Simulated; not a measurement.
VClO:

```xyz
6
Lattice="3.3000 0.0000 0.0000 0.0000 3.7800 0.0000 0.0000 0.0000 7.9100" Properties=species:S:1:pos:R:3 pbc="T T T"
V     1.6500    0.0000    7.0019
V     0.0000    1.8900    0.9081
Cl    0.0000    0.0000    5.3163
Cl    1.6500    1.8900    2.5937
O     0.0000    0.0000    0.3623
O     1.6500    1.8900    7.5477
```

Base run:

| Property | Result |
| --- | --- |
| Program | unnamed code |
| Functional | PBEsol |
| Potentials or basis | built-in PAW |
| Cutoff | 420 eV (not typed: the program's choice for these potentials) |
| k mesh | 7 × 6 × 3 |
| Occupations | fermi-dirac, width 0.05 eV |
| Spin | collinear spin, ferromagnetic start |
| Starting moments | [0.5, 0.5, 0.0, 0.0, 0.0, 0.0] μB |
| Fixed moment | 1 μB |

Its results: pressure -4.6 GPa; site moments V +0.36; Cl +0.01; O +0.00 μB; largest force 0.720 eV/Å.

**Question.** After a change of settings the same cell gave: pressure 0.2 GPa; site moments V +1.64; Cl +0.13; O +0.07 μB; largest force 0.668 eV/Å. Which change was it?
A. fixed moment from 1 μB to 8 μB; moments at the start from [0.5, 0.5, 0.0, 0.0, 0.0, 0.0] to [4.0, 4.0, 0.0, 0.0, 0.0, 0.0]
B. fixed moment from 1 μB to 5 μB; moments at the start from [0.5, 0.5, 0.0, 0.0, 0.0, 0.0] to [2.5, 2.5, 0.0, 0.0, 0.0, 0.0]
C. fixed moment from 1 μB to 6 μB; moments at the start from [0.5, 0.5, 0.0, 0.0, 0.0, 0.0] to [3.0, 3.0, 0.0, 0.0, 0.0, 0.0]
D. fixed moment from 1 μB to 2 μB; moments at the start from [0.5, 0.5, 0.0, 0.0, 0.0, 0.0] to [1.0, 1.0, 0.0, 0.0, 0.0, 0.0]

**Answer.** B.

Caveats: the total moment is fixed, so each spin has its own Fermi level; the PAW data sets come from PBE, with cores solved anew for the run's functional, which leaves a small shift of forces and pressure; the thresholds are loose for stress.

Cost: 6 timed runs behind this (PBEsol single point; inputs of 6 atoms) took 11 to 19 s of wall time each (median 13 s), on 2 threads of Arm Neoverse V1. Launch command: `dft run input.yaml --threads 2 --pin off --max-ram 5632MiB --backend cpu --events-out ev --progress --plain --runs-dir out`. The hosts were shared, so the times are rough. The program was a development build.
